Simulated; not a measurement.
# Rb2PtC2 under changes of volume

One of the cells (26.083 Å³/atom); the others are scaled copies at fixed shape and fractional positions:

```
Pt Rb C
1.0
     5.36880    0.00000    0.00000
    -2.68440    4.64952    0.00000
     0.00000    0.00000    5.22450
Pt Rb C
1 2 2
Direct
  0.00000 0.00000 0.00000
  0.66667 0.33333 0.72420
  0.33333 0.66667 0.27580
  0.00000 0.00000 0.62060
  0.00000 0.00000 0.37940
```

* Program: an electronic-structure code
* Functional: PBE
* Potentials or basis: built-in PAW
* Cutoff: 420 eV (not typed: the program's choice for these potentials)
* k mesh: 6 × 6 × 5
* Occupations: fermi-dirac, width 0.05 eV
* Spin: no spin polarisation

```csv
volume (Å³/atom),energy over the lowest point (meV/atom),pressure (GPa),gap on the mesh (eV),largest force (eV/Å)
24.518,34.73,5.5,1.80,2.350
25.040,?,?,?,?
25.561,8.72,2.6,1.76,1.463
26.083,2.41,1.3,1.74,1.050
26.605,0.00,0.2,1.73,0.655
27.126,1.09,-0.8,1.72,0.278
27.648,5.37,-1.8,1.70,0.082
```

Problem. What does the run at 25.040 Å³/atom give?

Solution. Energy over the lowest point 19.35 meV/atom; pressure 4.0 GPa; gap on the mesh 1.78 eV; largest force 1.896 eV/Å.

Worked out: A Birch-Murnaghan fit of order 3 (a polynomial in V^(-2/3)) to the other rows has its minimum at 26.69 Å³/atom with B0 = V·E''(V) = 54 GPa and B' = 4.2 at fixed shape and positions, which overstates the stiffness. It gives 19.32 meV/atom at 25.040 Å³/atom, against the run's 19.35, and -dE/dV = 4.0 GPa, against 4.0. A straight line through the other rows of the gap, of slope -0.8 eV per unit of ln V (its deformation potential), gives 1.78 eV, against the run's 1.78.

Energies are extrapolated to zero smearing.

Caveats: odd divisions of the mesh miss points on the zone boundary, where band edges often lie, so the gap on the mesh can be too wide; spin-orbit coupling is left out, which moves the levels of the heavy elements; forces of over 1 eV/Å show positions far from the minimum, so gaps and moduli don't describe the material at rest (some runs).

A mesh can miss the band edges.

Timing: 7 timed runs behind this (PBE single point; inputs of 5 atoms) needed 1.9 to 2.1 s of wall time each (median 2 s), on 2 threads of Arm Neoverse V2. Launch command: `dft run input.yaml --threads 2 --pin off --max-ram 5120MiB --backend cpu --events-out ev --progress --plain --runs-dir out`. The hosts were shared, so the times are rough. The program was a development build.
